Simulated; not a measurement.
Wanted: the native input for a run.

| Quantity | Value |
| --- | --- |
| Task | single point |
| Functional | PBE0 |
| Potentials or basis | built-in PAW |
| Cutoff | 420 eV (not typed: the program's choice for these potentials) |
| k mesh | 8 × 8 × 8 |
| Occupations | fermi-dirac, width 0.05 eV |
| Spin | no spin polarisation |

The system is Si.

```
Si
1.0
    -2.37137    2.37137    1.32927
     2.37137   -2.37137    1.32927
     2.37137    2.37137   -1.32927
Si
2
Direct
  0.50000 0.50000 0.00000
  0.25000 0.75000 0.50000
```

This isn't the form of Si at room conditions, which is diamond.

These files were run (other wordings do the same):

input

```
crystal:
  lattice:
    - [-2.3713723045, 2.3713723045, 1.3292653899]
    - [2.3713723045, -2.3713723045, 1.3292653899]
    - [2.3713723045, 2.3713723045, -1.3292653899]
  atoms:
    - { symbol: Si, position: [0.5, 0.5, 0.0] }
    - { symbol: Si, position: [0.25, 0.75, 0.5] }
hamiltonian:
  xc: pbe0
  pseudopotentials: { kind: paw }
kpoints:
  mp_grid: { grid: [8, 8, 8] }
scf:
  occupations: { method: fermi_dirac, width: 0.05 }
output:
  forces: true
  stress: true
  eigenvalues: true
```

Results of the run:

| Item | Value |
| --- | --- |
| Pressure | 1.0 GPa |
| Band gap on the k mesh | none (metal or under the smearing width) |

Caveat: the PAW data sets come from PBE, with cores solved anew for the run's functional, which leaves a small shift of forces and pressure; the thresholds are loose for stress.

Wall time 87 s on 1 × NVIDIA H100 80GB HBM3 with 2 threads of AMD EPYC 7R13 Processor (Zen 3), with other jobs on the host, peak memory 2.3 GiB.
